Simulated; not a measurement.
The cell is Lu2CdSe4 (Fd-3m) from a database structure; cell and atoms were relaxed with r2SCAN. Lu is surrounded by 6 Se at 2.80 Å; Cd is surrounded by 4 Se at 2.66 Å; Se is surrounded by 1 Cd at 2.66 Å and 3 Lu at 2.80 Å.

Space group Fd-3m:1 (No. 227). a = 11.555 Å, b = 11.555 Å, c = 11.555 Å, α = 90.00°, β = 90.00°, γ = 90.00°

| atom | site | symmetry | x | y | z |
| --- | --- | --- | --- | --- | --- |
| Lu | 16d | .-3m | 0.1250 | 0.8750 | 0.3750 |
| Cd | 8a | -43m | 0.2500 | 0.2500 | 0.2500 |
| Se | 32e | .3m | 0.3827 | 0.1173 | 0.1173 |

The questions ask for values computed with a plane-wave code on this geometry. The values are computed, non-magnetic, and not measurements.

Q: What gap does PBE give, and where are the band edges?

A: The PBE gap is direct at Γ: 0.62 eV.

Q: What does r2SCAN give for the gap (4×4×4 mesh)?

A: r2SCAN gives a direct gap of 1.09 eV at Γ. The gap differs by +0.47 eV from PBE's.

Q: What does HSE06 give for the gap (2×2×2 mesh)?

A: The HSE06 gap is direct at Γ: 1.52 eV. The gap differs by +0.90 eV from PBE's.

Q: What does PBE0 give for the gap (2×2×2 mesh)?

A: PBE0 gives a direct gap of 2.20 eV at Γ. The gap differs by +1.58 eV from PBE's.

Q: What do these levels agree on?

A: r2SCAN covers 52 % of the step from PBE to HSE06. Among these functionals the gap stays direct.

The meshes of the hybrids are coarse, so their gaps aren't converged to the digits shown.

Run times: 7 timed runs behind this (inputs of 14 atoms) needed 12 to 88 s of wall time each (median 21 s), on one NVIDIA H100 GPU, with 2 threads of AMD EPYC 7R13 (Zen 3). Among them: r2SCAN single point, 12 s; PBE band structure, 17 s; PBE relaxation, 21 s; r2SCAN relaxation, 41 s; HSE06 single point, 82 s; PBE0 single point, 88 s. The times give a sense of scale, and aren't a controlled comparison. The hosts were shared with other jobs. The program was a development build.
